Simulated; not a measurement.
Runs of the program on Sn2Pt. Symmetry: Fm-3m, No. 225, cubic system. Conventional cell: a = 6.425 Å, b = 6.425 Å, c = 6.425 Å, α = 90.00°, β = 90.00°, γ = 90.00°. Pt (site symmetry m-3m) is surrounded by 8 Sn at 2.78 Å. Sn (site symmetry -43m) has 4 Pt at 2.78 Å as nearest neighbours.

```tsv
task	level	spin	cell	k mesh	cutoff (eV)	points for each segment of the path	gap on the mesh (eV)	pressure (GPa)	relaxed volume (Å³/atom)
relaxation of cell and atoms	revPBE	off	relaxed	7 × 7 × 7	420	-	none	0.0	23.82
band structure	RPBE	off	as given	7 × 7 × 7	420	14	none	(b)	-
band structure	revPBE	off	as given	7 × 7 × 7	420	14	none	(a)	-
band structure	PBEsol	SOC, no magnetisation	as given	5 × 5 × 5	420	14	none	0.9	-
relaxation of cell and atoms	BLYP	off	relaxed	7 × 7 × 7	420	-	none	0.0	25.25
band structure	BLYP	off	as given	7 × 7 × 7	420	14	none	13.1	-
band structure	r2SCAN	off	as given	7 × 7 × 7	500	14	none	3.2	-
relaxation of cell and atoms	RPBE	off	relaxed	7 × 7 × 7	420	-	none	0.0	23.98
```

Alike in all rows: potentials or basis built-in PAW; smearing fermi-dirac 0.05 eV.

Task: Fill in the values left out.

Result: (a) 8.2; (b) 8.8.

Caveats: the PAW data sets come from PBE, with cores solved anew for the run's functional, which leaves a small shift of forces and pressure; spin-orbit coupling is left out, which moves the levels of the heavy elements (some runs); the plane-wave basis is chosen anew once the cell has moved, so the energies of steps on either side of that aren't comparable (some runs); the volume moved by +14 % from the deposited cell, more than functionals usually miss (some runs).

A k mesh can miss the band edges, and rows without SOC leave out spin-orbit coupling on Pt, Sn.

A gap of «none» marks a metal or a gap under the smearing width.

Runs at the PBE level aren't shown here.

Cost: 8 timed runs behind this (inputs of 3 atoms) needed 5.8 to 71 s of wall time each (median 8.9 s), on one thread of Intel Xeon at 2.3 GHz. Among them: BLYP band structure, 5.8 s; RPBE band structure, 5.9 s; revPBE band structure, 8.7 s; RPBE cell relaxation, 9.1 s; revPBE cell relaxation, 11 s; PBEsol band structure with spin-orbit coupling, 71 s. Each time covers all that its run computed. The hosts were shared with other jobs. The program was a development build.
